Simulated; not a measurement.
A run of the program is set up as follows.

input.yaml

```yaml
crystal:
  lattice:
    - [2.82766816, -4.89766492, 0.0]
    - [5.65533632, 0.0, 0.0]
    - [2.82766816, -1.63255497, 4.63546322]
  atoms:
    - { symbol: Ba, position: [0.91779247, 0.96775091, 0.97383736] }
    - { symbol: Ba, position: [0.57742951, 0.65455723, 0.34893146] }
    - { symbol: Ti, position: [0.85544443, 0.70465259, 0.78240916] }
    - { symbol: Ti, position: [0.2254501, 0.19420324, 0.34593407] }
    - { symbol: O, position: [0.10783783, 0.46592468, 0.94251724] }
    - { symbol: O, position: [0.52682404, 0.06235204, 0.36075773] }
    - { symbol: O, position: [0.62664548, 0.39895374, 0.01956568] }
    - { symbol: O, position: [0.86136909, 0.0487807, 0.56098022] }
    - { symbol: O, position: [0.50457995, 0.98889507, 0.05291614] }
    - { symbol: O, position: [0.8179271, 0.5352298, 0.54825093] }
hamiltonian:
  xc: r2scan
  pseudopotentials: { kind: paw }
  hubbard: { sites: [{ species: Ti, l: d, u_eff: 5.0 }] }
kpoints:
  mp_grid: { grid: [6, 6, 6] }
  band_path:
    path:
      - [[0.0, 0.0, 0.0], [0.0, -0.5, 0.0], [0.4987152748, -0.2506423626, 0.2493576374]]
      - [[0.2506423626, -0.2506423626, 0.5], [0.0, 0.0, 0.5], [0.0, 0.0, 0.0], [0.3746788187, -0.3746788187, 0.0]]
      - [[0.3746788187, -0.2506423626, 0.3746788187], [0.5, 0.0, 0.5], [0.3759635439, 0.0, 0.6253211813], [0.0, 0.0, 0.5]]
      - [[0.0, -0.5, 0.0], [0.0, -0.3759635439, 0.3746788187]]
    npoints: 10
scf:
  occupations: { method: fermi_dirac, width: 0.05 }
  n_extra_bands: 25
output:
  forces: true
  stress: true
  eigenvalues: true
  fatbands: false
```

Potentials or basis: built-in PAW.

The run is started by

```console
$ dft run input.yaml --threads 4 --pin off --max-ram 11264MiB --backend cpu --events-out ev --progress --plain --runs-dir out
```

Estimate the band gap along the path.

1.09 eV, indirect (least direct gap 1.11 eV).

Estimate the largest force.

21.305 eV/Å.

What does it give for the pressure?

65.8 GPa.

Predict the band gap on the k mesh.

1.04 eV, indirect (least direct gap 1.11 eV).

Levels at the corners of the path, in eV from the valence-band top:
```tsv
point	band 37	band 38	band 39	band 40	band 41	band 42	band 43	band 44
Γ	-2.24	-1.39	-0.58	-0.09	1.14	1.29	1.76	2.07
L	-2.25	-1.47	-0.28	0.00	1.11	1.44	1.72	2.09
B1	-2.21	-1.76	-0.58	-0.21	1.14	1.48	1.87	2.05
B	-2.09	-1.78	-0.65	-0.27	1.28	1.39	1.84	2.05
Z	-1.82	-1.65	-0.78	-0.34	1.24	1.58	1.66	2.19
Γ	-2.24	-1.39	-0.58	-0.09	1.14	1.29	1.76	2.07
X	-2.38	-1.59	-0.59	-0.15	1.13	1.42	1.80	2.12
Q	-2.18	-1.80	-0.56	-0.18	1.10	1.52	1.79	1.98
F	-2.05	-1.80	-0.90	-0.33	1.15	1.51	1.81	1.95
P1	-2.04	-1.77	-0.87	-0.35	1.22	1.45	1.87	2.05
Z	-1.82	-1.65	-0.78	-0.34	1.24	1.58	1.66	2.19
L	-2.25	-1.47	-0.28	0.00	1.11	1.44	1.72	2.09
P	-2.14	-1.51	-0.49	-0.29	1.36	1.41	1.84	2.14
```

Caveat: the pressure on the cell as given is tens of GPa; spin-orbit coupling is left out, which moves the levels of the heavy elements; the PAW data sets come from PBE, with cores solved anew for the run's functional, which leaves a small shift of forces and pressure; forces of over 1 eV/Å show positions far from the minimum, so gaps and moduli don't describe the material at rest.

Run time: the r2SCAN+U band structure behind this (10 atoms in its input) took 2.9 min of wall time on 4 threads of Arm Neoverse N1, with a peak memory of 1.8 GiB. The host was shared, and the program was a development build.
